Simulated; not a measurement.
# Sr (Fm-3m): further runs

The runs below take Sr through single point, equation of state, with LDA.

Program: an electronic-structure code. These are calculated values, not measurements. Logs are shortened: lines on timing, memory, paths and dates and some standing lists are left out, and cuts for length are marked.

**1. The crystal as given**

The structure is cubic, space group Fm-3m (No. 225). Conventional cell: a = 6.085 Å, b = 6.085 Å, c = 6.085 Å, α = 90.00°, β = 90.00°, γ = 90.00°. Sr (site symmetry m-3m) has 12 Sr at 4.30 Å as nearest neighbours.

**2. Single point, LDA, 52.94 Å³/atom (volume scaled by 0.94)**

Input file input.yaml:

```yaml
crystal:
  lattice:
    - [0.0, 2.9802437979, 2.9802437979]
    - [2.9802437979, 0.0, 2.9802437979]
    - [2.9802437979, 2.9802437979, 0.0]
  atoms:
    - { symbol: Sr, position: [0.0, 0.0, 0.0] }
hamiltonian:
  xc: lda
  pseudopotentials: { kind: paw }
kpoints:
  mp_grid: { grid: [6, 6, 6] }
scf:
  occupations: { method: fermi_dirac, width: 0.05 }
output:
  forces: true
  stress: true
  eigenvalues: true
```

Potentials or basis: built-in PAW.

Run with:

```bash
$ dft run input.yaml --threads 2 --pin off --max-ram 5632MiB --backend cpu --events-out ev --progress --plain --runs-dir out
```

The program printed:

```text
Warning: RAYON_NUM_THREADS=2 ignored (pool sized by the plan → 2); use --threads N
Engine: dft, x86_64-unknown-linux-gnu
Pseudopotentials: kind: paw
Pseudopotential: Sr, paw, valence charge 10, recommended cutoff 420 eV (normal), Sr.paw
Functional definition: SPW92
  exchange = slater_x
  correlation = pw_c
Crystal: 1 atoms, lattice volume = 52.940 Å³
Basis set: ecut = 420 eV, 1037 PW (Γ)
Bands: 9, of which v1, the nominal top of the filled ones, is band 5 counted from 1 (4 counted from 0)
Symmetry: 48 space group operations
Space group: Fm-3m (ITA 225), of the structure as read, at distance tolerance 3.8e-5 Å
k-points: 16 of 216
Non-local potential: Sr, projectors of the file, l = 0: 3, l = 1: 2, l = 2: 2
PAW form: soft (Blöchl's): semilocal exchange-correlation on the pseudo side does not see the compensation charge
PAW frozen core: Sr, regenerated for the run's functional, and the local potential with it (the file was generated under x = pbe(κ = 0.804, μ = 0.2195149727645171), c = pbe(β = 0.06672455060314922))
PAW one-centre angular grid: Sr, 110 points (default); XC on 64 Gauss nodes
Initial density: superposition of atomic densities (neutral atoms: chi_scale 0, normalization atom), corrected by the library's trained network
Initial wavefunctions: pseudopotential atomic-orbital guess
Functional: x = slater, c = lda
SCF iter   1: F=—  HF=-3444.285783 eV  |F-HF|=—  |Δ(HF+E_count)|=         —  Δρ=3.36e-3  dr2=2.39e-3  ethr=1.77e-3  ⟨swp⟩=6.6  Hψ=1247  notcnv=0
preconditioner: auto → none  [metal: Δε(μ)=0.081 eV  Ē_g=3.496 eV  σ=0.050 eV  W_gap=0.38  n_scr=8 (ndim 8)  ℏωp=7.2 eV  f_vac=0.000  D(μ)=2.10/eV (n_scr^D=14)  sad-step TF]
SCF iter   2: F=—  HF=-3444.285957 eV  |F-HF|=—  |Δ(HF+E_count)|=   1.74e-4  Δρ=1.75e-3  dr2=9.09e-4  ethr=2.39e-5  ⟨swp⟩=2.2  Hψ=334  notcnv=0
SCF iter   3: F=—  HF=-3444.286011 eV  |F-HF|=—  |Δ(HF+E_count)|=   5.38e-5  Δρ=2.85e-4  dr2=4.38e-5  ethr=9.09e-6  ⟨swp⟩=2.1  Hψ=227  notcnv=0
SCF iter   4: F=—  HF=-3444.285997 eV  |F-HF|=—  |Δ(HF+E_count)|=   1.39e-5  Δρ=5.74e-5  dr2=1.55e-6  ethr=4.38e-7  ⟨swp⟩=2.0  Hψ=224  notcnv=0
SCF iter   5: F=—  HF=-3444.285997 eV  |F-HF|=—  |Δ(HF+E_count)|=   1.90e-7  Δρ=1.66e-5  dr2=1.60e-7  ethr=1.55e-8  ⟨swp⟩=2.1  Hψ=207  notcnv=0
SCF iter   6: F=-3444.285997 eV  HF=-3444.285997 eV  |F-HF|=3.78e-9  |Δ(HF+E_count)|=   2.84e-8  Δρ=3.01e-6  dr2=6.61e-9  ethr=1.00e-9  ⟨swp⟩=6.4  Hψ=810  notcnv=0
SCF 1 converged in 6 iterations: F = -3444.285997 eV  dr2 = 6.61e-9
SCF converged after 6 iterations
Free energy (F): -3444.285997 eV
Harris-Foulkes:  -3444.285997 eV  (|F-HF|=3.78e-9)
Internal energy: -3444.269616 eV  (E = F + TS)
E sigma→0 (E₀):  -3444.277807 eV
Entropy (-TS):   -0.016381 eV (-16.381 meV/atom)
Fermi energy:    5.131244 eV
--- Per-component energies (eV) ---
  E_band       = -134.743309
  E_kinetic    = 241.789741
  E_local      = -764.975764  (includes V_loc(G=0)·N_el)
  E_nonlocal   = 207.068301
  E_hartree    = 191.791250
  E_xc         = -169.237105
  E_vxc        = -158.743197  (∫ρ·V_xc dr)
  E_paw        = -2597.183164  (= ΣΔE_a)
  E_vpaw       = -43.463028  (= ΣTr[D̂ρ^β])
  E_aug_tail   = -0.000002  (compensation charges beyond the density's cutoff)
  E_ewald      = -553.817011
  E_core_change = 0.294135  (= ΣΔE_core)
  E_smearing   = -0.016381  (= −TS)
  E_closure    = -0.000000  (closes the sum)
  Σ components = -3444.285997   (vs F -3444.285997, Δ=0.00e0)
--- Forces (eV/Å), atoms counted from 1 ---
  atom   1  Sr     0.00000000    -0.00000000    -0.00000000
  max |Σ_I F_I| component: 8.22e-31 eV/Å
--- Stress (GPa, compression-positive) ---
       -0.957771       0.000000       0.000000
       -0.000000      -0.957771       0.000000
       -0.000000      -0.000000      -0.957771
  P = ⅓ Tr σ = -0.9578 GPa (-9.578 kbar)
--- Band table (eV; the first three rows and the last of 16) ---
  k-point 0: bands = ["-31.3189", "-13.2193", "-13.2193", "-13.2193", "1.3997", "7.4281", "7.4281", "7.4281", "8.9478"]
  k-point 1: bands = ["-31.3146", "-13.2785", "-13.2272", "-13.2272", "1.8551", "6.8417", "7.5912", "7.5912", "8.7703"]
  k-point 2: bands = ["-31.3061", "-13.3937", "-13.2430", "-13.2430", "3.0123", "5.9039", "7.4539", "7.4539", "9.3120"]
  k-point 15: bands = ["-31.2962", "-13.4033", "-13.3368", "-13.3049", "4.9207", "5.5675", "6.0022", "7.8954", "10.3657"]
```

Run time: 0.56 s. Hardware: 2 threads of AMD EPYC 7R43 (Zen 3), shared host; peak memory 0.32 GiB.

What came out:

- Free energy: -3444.2860 eV
- Pressure: -1.0 GPa

Caveat: the PAW data sets come from PBE, with cores solved anew for the run's functional, which leaves a small shift of forces and pressure.

**3. Single point, LDA, 54.07 Å³/atom (volume scaled by 0.96)**

input.yaml: that of step 2 with these lines changed.

```diff
@@ -2,5 +2,5 @@
   lattice:
-    - [0.0, 2.9802437979, 2.9802437979]
-    - [2.9802437979, 0.0, 2.9802437979]
-    - [2.9802437979, 2.9802437979, 0.0]
+    - [0.0, 3.0012321217, 3.0012321217]
+    - [3.0012321217, 0.0, 3.0012321217]
+    - [3.0012321217, 3.0012321217, 0.0]
   atoms:
```

Potentials or basis: built-in PAW.

Run with:

```bash
$ dft run input.yaml --threads 2 --pin off --max-ram 5632MiB --backend cpu --events-out ev --progress --plain --runs-dir out
```

Wall time 0.65 s (2 threads of AMD EPYC 7R43 (Zen 3), shared host); peak memory 0.31 GiB.

Results (log left out):

* Free energy: -3444.2785 eV
* Pressure: -1.2 GPa

Caveat: the PAW data sets come from PBE, with cores solved anew for the run's functional, which leaves a small shift of forces and pressure.

**4. Single point, LDA, 55.19 Å³/atom (volume scaled by 0.98)**

input.yaml: that of step 3 with these lines changed.

```diff
@@ -2,5 +2,5 @@
   lattice:
-    - [0.0, 3.0012321217, 3.0012321217]
-    - [3.0012321217, 0.0, 3.0012321217]
-    - [3.0012321217, 3.0012321217, 0.0]
+    - [0.0, 3.0219309284, 3.0219309284]
+    - [3.0219309284, 0.0, 3.0219309284]
+    - [3.0219309284, 3.0219309284, 0.0]
   atoms:
```

Run with:

```bash
$ dft run input.yaml --threads 2 --pin off --max-ram 5632MiB --backend cpu --events-out ev --progress --plain --runs-dir out
```

Wall time 0.59 s (2 threads of AMD EPYC 7R43 (Zen 3), shared host); peak memory 0.31 GiB.

Results (log left out):

```yaml
Free_energy: -3444.2695 eV
Pressure: -1.4 GPa
```

Caveat: the PAW data sets come from PBE, with cores solved anew for the run's functional, which leaves a small shift of forces and pressure.

**5. Single point, LDA, 56.32 Å³/atom**

input.yaml: that of step 4 with these lines changed.

```diff
@@ -2,5 +2,5 @@
   lattice:
-    - [0.0, 3.0219309284, 3.0219309284]
-    - [3.0219309284, 0.0, 3.0219309284]
-    - [3.0219309284, 3.0219309284, 0.0]
+    - [0.0, 3.04235, 3.04235]
+    - [3.04235, 0.0, 3.04235]
+    - [3.04235, 3.04235, 0.0]
   atoms:
```

Run with:

```bash
$ dft run input.yaml --threads 2 --pin off --max-ram 5632MiB --backend cpu --events-out ev --progress --plain --runs-dir out
```

It took 0.52 s on 2 threads of AMD EPYC 7R43 (Zen 3), shared host; peak memory 0.32 GiB.

The run converged. Its results:

```
Free energy : -3444.2593 eV
Pressure    : -1.5 GPa
```

Caveat: the PAW data sets come from PBE, with cores solved anew for the run's functional, which leaves a small shift of forces and pressure.

**6. Single point, LDA, 57.45 Å³/atom (volume scaled by 1.02)**

input.yaml: that of step 5 with these lines changed.

```diff
@@ -2,5 +2,5 @@
   lattice:
-    - [0.0, 3.04235, 3.04235]
-    - [3.04235, 0.0, 3.04235]
-    - [3.04235, 3.04235, 0.0]
+    - [0.0, 3.0624986004, 3.0624986004]
+    - [3.0624986004, 0.0, 3.0624986004]
+    - [3.0624986004, 3.0624986004, 0.0]
   atoms:
@@ -18 +18,5 @@
   eigenvalues: true
+  write_density: true
+  write_potential: true
+  elf: true
+  volumetric_format: npy
```

Potentials or basis: built-in PAW.

Run with:

```bash
$ dft run input.yaml --threads 2 --pin off --max-ram 5632MiB --backend cpu --events-out ev --progress --plain --runs-dir out
```

Wall time 0.64 s (2 threads of AMD EPYC 7R43 (Zen 3), shared host); peak memory 0.32 GiB.

It converged, with:

| Item | Value |
| --- | --- |
| Free energy | -3444.2478 eV |
| Pressure | -1.7 GPa |

Caveat: the PAW data sets come from PBE, with cores solved anew for the run's functional, which leaves a small shift of forces and pressure.

**7. Single point, LDA, 58.57 Å³/atom (volume scaled by 1.04)**

input.yaml: that of step 6 with these lines changed.

```diff
@@ -2,5 +2,5 @@
   lattice:
-    - [0.0, 3.0624986004, 3.0624986004]
-    - [3.0624986004, 0.0, 3.0624986004]
-    - [3.0624986004, 3.0624986004, 0.0]
+    - [0.0, 3.0823855122, 3.0823855122]
+    - [3.0823855122, 0.0, 3.0823855122]
+    - [3.0823855122, 3.0823855122, 0.0]
   atoms:
```

Run with:

```bash
$ dft run input.yaml --threads 2 --pin off --max-ram 5632MiB --backend cpu --events-out ev --progress --plain --runs-dir out
```

It took 0.67 s on 2 threads of AMD EPYC 7R43 (Zen 3), shared host; peak memory 0.33 GiB.

Results (log left out):

```yaml
Free_energy: -3444.2354 eV
Pressure: -1.8 GPa
```

Caveat: the PAW data sets come from PBE, with cores solved anew for the run's functional, which leaves a small shift of forces and pressure.

**8. Single point, LDA, 59.70 Å³/atom (volume scaled by 1.06)**

Input file input.yaml:

```yaml
crystal:
  lattice:
    - [0.0, 3.1020190703, 3.1020190703]
    - [3.1020190703, 0.0, 3.1020190703]
    - [3.1020190703, 3.1020190703, 0.0]
  atoms:
    - { symbol: Sr, position: [0.0, 0.0, 0.0] }
hamiltonian:
  xc: lda
  pseudopotentials: { kind: paw }
kpoints:
  mp_grid: { grid: [6, 6, 6] }
scf:
  occupations: { method: fermi_dirac, width: 0.05 }
output:
  forces: true
  stress: true
  eigenvalues: true
```

Run with:

```bash
$ dft run input.yaml --threads 2 --pin off --max-ram 5632MiB --backend cpu --events-out ev --progress --plain --runs-dir out
```

Run time: 0.49 s. Hardware: 2 threads of AMD EPYC 7R43 (Zen 3), shared host; peak memory 0.32 GiB.

It converged, with:

* Free energy: -3444.2220 eV
* Pressure: -2.0 GPa

Caveat: the PAW data sets come from PBE, with cores solved anew for the run's functional, which leaves a small shift of forces and pressure.

**9. Equation of state, LDA**

Potentials or basis: built-in PAW.

No new run: the results of the series are fitted here.

What came out:

```yaml
Equilibrium_volume: "49.12 Å³/atom (rough: see the caveat)"
Bulk_modulus: 14.9 GPa (rough)
```

Energy against volume, from the lowest point:
| volume (Å³/atom) | energy (meV/atom) |
| --- | --- |
| 52.940 | 0.00 |
| 54.067 | 7.51 |
| 55.193 | 16.48 |
| 56.319 | 26.74 |
| 57.446 | 38.16 |
| 58.572 | 50.62 |
| 59.698 | 63.99 |

Caveat: the minimum lies near or beyond the end of the volumes run.
